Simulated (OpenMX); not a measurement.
Crystal: VO2.

```xyz
6
Lattice="4.5072 0.0000 0.0000 0.0000 4.5072 0.0000 0.0000 0.0000 3.0444" Properties=species:S:1:pos:R:3 pbc="T T T"
V     2.2536    2.2536    1.5222
V     0.0000    0.0000    0.0000
O     0.9031    3.6041    1.5222
O     3.6041    0.9031    1.5222
O     3.1567    3.1567    0.0000
O     1.3505    1.3505    0.0000
```

The cell is a database's computed one.

```yaml
Program: OpenMX 3.8.5
Task: single point
Functional: PBE
Potentials_or_basis: OpenMX 2013 PBE set, V6.0-s3p2d2, O6.0-s2p2d1, grid cutoff 400 Ry
k_mesh: 7 × 7 × 9
Occupations: fermi-dirac, width 0.05 eV
Spin: collinear spin, ferromagnetic start
Starting_moments: "[2.0, 2.0, 0.0, 0.0, 0.0, 0.0] μB"
```

On this cell: pressure -8.2 GPa; largest force 0.270 eV/Å; net moment 2.00 μB per cell; site moments V +1.22; O -0.11 μB; band gap on the k mesh none (metal or under the smearing width).

The same run follows on a disturbed copy (atoms moved at random, drawn with an rms of 0.05 Å):

```
CELL_PARAMETERS angstrom
4.50720 0.00000 0.00000
0.00000 4.50720 0.00000
0.00000 0.00000 3.04445
ATOMIC_POSITIONS crystal
V 0.49791 0.49166 0.50320
V 0.00105 0.99702 0.00285
O 0.21229 0.79648 0.50109
O 0.80717 0.20792 0.50726
O 0.70019 0.69101 0.99238
O 0.31424 0.29803 0.99498
```

Problem. What changes?

Solution. The energy (extrapolated to zero smearing) moves by +8.2 meV/atom; pressure -7.8 GPa; largest force 1.065 eV/Å; net moment 2.00 μB per cell; site moments V +1.11, +1.33; O -0.11, -0.12, -0.10 μB; band gap on the k mesh none (metal or under the smearing width).

Forces in eV/Å, atoms in the order of the input:
```
V    0.168  0.340  0.162
V   -0.241 -0.333  0.089
O   -0.699  0.502 -0.067
O    0.625 -0.837 -0.204
O    0.457  0.529  0.034
O   -0.307 -0.206 -0.003
```

Caveats: the basis of atomic orbitals isn't converged, which shifts pressures, moduli and gaps; semilocal functionals often make such compounds metallic where correlation or magnetic order opens a gap, which also shifts bond lengths.

Cost: of two timed runs behind this (PBE single point; inputs of 6 atoms), the shorter took 9.7 min of wall time and the longer 11 min, on one thread of Arm Neoverse V1. Launch command: `openmx VO2.dat -nt 1 > VO2.std`. The hosts were shared with other jobs.
